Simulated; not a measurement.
## Bi2O3 with arsenic replacing O: gradients before and after relaxing the atoms

Start: a supercell of Bi2O3 (space group P2_1/c) built from a Materials Project structure (computed, not necessarily an observed phase), with all atoms left at the host's positions.

```yaml
crystal:
  lattice:
    - [-2.84763, 8.11531, 6.88142]
    - [3.02436, 0.00000, 6.88142]
    - [5.87199, 8.11531, 0.00000]
  atoms:
    - { symbol: Bi, position: [0.34660, 0.42961, 0.11006] }
    - { symbol: Bi, position: [0.84660, 0.92961, 0.61006] }
    - { symbol: Bi, position: [0.61006, 0.11374, 0.34660] }
    - { symbol: Bi, position: [0.11006, 0.61374, 0.84660] }
    - { symbol: Bi, position: [0.15340, 0.07039, 0.38994] }
    - { symbol: Bi, position: [0.65340, 0.57039, 0.88994] }
    - { symbol: Bi, position: [0.88994, 0.38626, 0.15340] }
    - { symbol: Bi, position: [0.38994, 0.88626, 0.65340] }
    - { symbol: Bi, position: [0.32875, 0.03821, 0.98452] }
    - { symbol: Bi, position: [0.82875, 0.53821, 0.48452] }
    - { symbol: Bi, position: [0.98452, 0.14851, 0.82875] }
    - { symbol: Bi, position: [0.48452, 0.64851, 0.32875] }
    - { symbol: Bi, position: [0.17125, 0.46179, 0.51548] }
    - { symbol: Bi, position: [0.67125, 0.96179, 0.01548] }
    - { symbol: Bi, position: [0.51548, 0.35149, 0.67125] }
    - { symbol: Bi, position: [0.01548, 0.85149, 0.17125] }
    - { symbol: As, position: [0.10471, 0.40678, 0.36350] }
    - { symbol: O, position: [0.60471, 0.90678, 0.86350] }
    - { symbol: O, position: [0.86350, 0.12501, 0.10471] }
    - { symbol: O, position: [0.36350, 0.62501, 0.60471] }
    - { symbol: O, position: [0.39529, 0.09322, 0.13650] }
    - { symbol: O, position: [0.89529, 0.59322, 0.63650] }
    - { symbol: O, position: [0.63650, 0.37499, 0.39529] }
    - { symbol: O, position: [0.13650, 0.87499, 0.89529] }
    - { symbol: O, position: [0.91898, 0.20536, 0.53041] }
    - { symbol: O, position: [0.41898, 0.70536, 0.03041] }
    - { symbol: O, position: [0.53041, 0.84524, 0.41898] }
    - { symbol: O, position: [0.03041, 0.34524, 0.91898] }
    - { symbol: O, position: [0.58102, 0.29464, 0.96959] }
    - { symbol: O, position: [0.08102, 0.79464, 0.46959] }
    - { symbol: O, position: [0.96959, 0.65476, 0.08102] }
    - { symbol: O, position: [0.46959, 0.15476, 0.58102] }
    - { symbol: O, position: [0.11366, 0.09447, 0.18320] }
    - { symbol: O, position: [0.61366, 0.59447, 0.68320] }
    - { symbol: O, position: [0.18320, 0.10868, 0.61366] }
    - { symbol: O, position: [0.68320, 0.60868, 0.11366] }
    - { symbol: O, position: [0.38634, 0.40553, 0.31680] }
    - { symbol: O, position: [0.88634, 0.90553, 0.81680] }
    - { symbol: O, position: [0.31680, 0.39132, 0.88634] }
    - { symbol: O, position: [0.81680, 0.89132, 0.38634] }
```

Atoms are numbered from 1 in the order listed; like atoms form one site, named after its first atom.

Computed with an electronic-structure code: DFT, PBE, plane waves and PAW, scalar-relativistic, 420 eV cutoff, Γ-centred 2×3×2 k-points, Fermi–Dirac smearing 0.01 eV, cell charge -1.

The largest force at the start is 11 eV/Å. Relaxing the ions at fixed cell moves them by 0.675 Å at most (atom 17, As) and 0.195 Å rms.

```json
{"site": "Bi1", "atom": "1", "moved (Å)": "0.283", "first shell before": "5 O at 2.16–2.50 Å, 1 As at 2.79 Å", "first shell after": "5 O at 2.21–2.45 Å, 1 As at 2.84 Å", "V_zz before (10²¹ V/m²)": "-30.3", "η before": "0.83"}
{"site": "Bi5", "atom": "5", "moved (Å)": "0.200", "first shell before": "3 O at 2.16–2.40 Å, 1 As at 2.30 Å; also 2 O at 2.50–2.79 Å", "first shell after": "4 O at 2.23–2.46 Å, 1 As at 2.71 Å", "V_zz before (10²¹ V/m²)": "-97.2", "η before": "0.30"}
{"site": "Bi10", "atom": "10", "moved (Å)": "0.247", "first shell before": "3 O at 2.14–2.24 Å, 1 As at 2.48 Å; also 1 O at 2.57 Å", "first shell after": "4 O at 2.18–2.58 Å, 1 As at 2.74 Å", "V_zz before (10²¹ V/m²)": "-54.0", "η before": "0.96"}
{"site": "Bi13", "atom": "13", "moved (Å)": "0.054", "first shell before": "1 As at 2.14 Å, 2 O at 2.24 Å; also 2 O at 2.48–2.57 Å", "first shell after": "4 O at 2.23–2.62 Å, 1 As at 2.68 Å", "V_zz before (10²¹ V/m²)": "-159.6", "η before": "0.07"}
{"site": "Bi16", "atom": "16", "moved (Å)": "0.093", "first shell before": "5 O at 2.14–2.57 Å", "first shell after": "5 O at 2.20–2.51 Å, 1 As at 2.97 Å", "V_zz before (10²¹ V/m²)": "-37.0", "η before": "0.06"}
{"site": "As", "atom": "17", "moved (Å)": "0.675", "first shell before": "3 Bi at 2.14–2.48 Å; also 1 Bi at 2.79 Å", "first shell after": "6 Bi at 2.68–3.33 Å", "V_zz before (10²¹ V/m²)": "-7.29", "η before": "0.36"}
{"site": "O18", "atom": "18", "moved (Å)": "0.132", "first shell before": "3 Bi at 2.14–2.48 Å; also 1 Bi at 2.79 Å", "first shell after": "4 Bi at 2.19–2.62 Å", "V_zz before (10²¹ V/m²)": "5.30", "η before": "0.96"}
{"site": "O19", "atom": "19", "moved (Å)": "0.110", "first shell before": "3 Bi at 2.14–2.48 Å; also 1 Bi at 2.79 Å", "first shell after": "4 Bi at 2.20–2.80 Å; also 1 Bi at 3.16 Å", "V_zz before (10²¹ V/m²)": "4.83", "η before": "0.97"}
{"site": "O22", "atom": "22", "moved (Å)": "0.174", "first shell before": "3 Bi at 2.14–2.48 Å; also 1 Bi at 2.79 Å", "first shell after": "4 Bi at 2.18–2.62 Å", "V_zz before (10²¹ V/m²)": "-5.65", "η before": "0.95"}
{"site": "O23", "atom": "23", "moved (Å)": "0.079", "first shell before": "3 Bi at 2.14–2.48 Å; also 1 Bi at 2.79 Å", "first shell after": "3 Bi at 2.18–2.51 Å; also 2 Bi at 2.81–3.13 Å", "V_zz before (10²¹ V/m²)": "4.73", "η before": "0.94"}
{"site": "O26", "atom": "26", "moved (Å)": "0.333", "first shell before": "3 Bi at 2.16–2.40 Å", "first shell after": "3 Bi at 2.18–2.39 Å", "V_zz before (10²¹ V/m²)": "-6.36", "η before": "0.64"}
{"site": "O34", "atom": "34", "moved (Å)": "0.374", "first shell before": "4 Bi at 2.24–2.57 Å", "first shell after": "4 Bi at 2.20–2.51 Å", "V_zz before (10²¹ V/m²)": "-3.43", "η before": "0.45"}
{"site": "O35", "atom": "35", "moved (Å)": "0.086", "first shell before": "4 Bi at 2.24–2.57 Å", "first shell after": "4 Bi at 2.24–2.54 Å", "V_zz before (10²¹ V/m²)": "4.20", "η before": "1.00"}
{"site": "O36", "atom": "36", "moved (Å)": "0.113", "first shell before": "4 Bi at 2.24–2.57 Å", "first shell after": "4 Bi at 2.21–2.56 Å", "V_zz before (10²¹ V/m²)": "-3.83", "η before": "0.67"}
```

Q: How do the gradients change?

A: 

```tsv
site	atom	V_zz after	η after	change of V_zz
Bi1	1	-34.3	0.39	-4.02
Bi5	5	-53.0	0.45	+44.17
Bi10	10	45.3	0.84	–
Bi13	13	-91.6	0.10	+68.05
Bi16	16	-31.5	0.49	+5.58
As	17	11.21	0.54	–
O18	18	-4.50	0.87	–
O19	19	-4.22	0.68	–
O22	22	5.03	0.63	–
O23	23	-4.44	1.00	–
O26	26	-5.32	0.95	+1.04
O34	34	3.70	0.60	–
O35	35	-3.31	0.77	–
O36	36	-4.69	0.65	-0.86
```

The largest change of V_zz along a kept axis is on Bi13, from -159.6 to -91.6. In per cent, |V_zz| changes by -45 to +13 on Bi, -16 to +22 on O (all sites that start above 0.5, bar those whose gradient vanishes or changes sign or whose main axis turns by over 40°). Where |V_zz| stays above 0.1 and the axes keep their order, η moves most on Bi1, from 0.83 to 0.39. On Bi10, As, O22, O18, O19, O23, O35, O34 the largest principal value lies along another axis in the second run, so the two V_zz can't be compared directly. The table leaves out 26 of the 40 sites, with |V_zz| up to 40.68; their tensors move by 12.61 at most along any direction. The statements above cover all sites. The host's own positions weren't relaxed first, so part of the change far from the defect can be the host's relaxation.

The defect repeats with the cell of 40 atoms, so it feels its images: sites between two images don't show the values beside a lone defect, and zeros or small values of η there can come from the images' arrangement. Bi and O carry a gradient in the pure host already, so the values there aren't the defect's effect alone. A uniform background compensates the cell's charge. Spin–orbit coupling is left out, which by the program's warning shifts gradients at and beside heavy atoms such as Bi by some per cent, and by up to a factor of two.
Before: The cell keeps the host's lattice, where the PBE pressure is 10 GPa (in a charged cell this depends on the convention for the mean potential). The neighbours have not yet relaxed around the defect (largest force 11 eV/Å), so the values at and beside it are those of a strained start, not of the defect in a real crystal.
After: The cell keeps the host's lattice, where the PBE pressure is 5 GPa (in a charged cell this depends on the convention for the mean potential).

Run times: of two timed runs behind this (inputs of 40 atoms), the shorter took 69 s of wall time and the longer 5.6 min, on 4 threads of Arm Neoverse V1. Launch command: `dft run input.yaml --threads 4 --pin off --max-ram 8192MiB --backend cpu --events-out ev --progress --plain --runs-dir out`. The machines were shared, so the times are rough. The program was a development build.
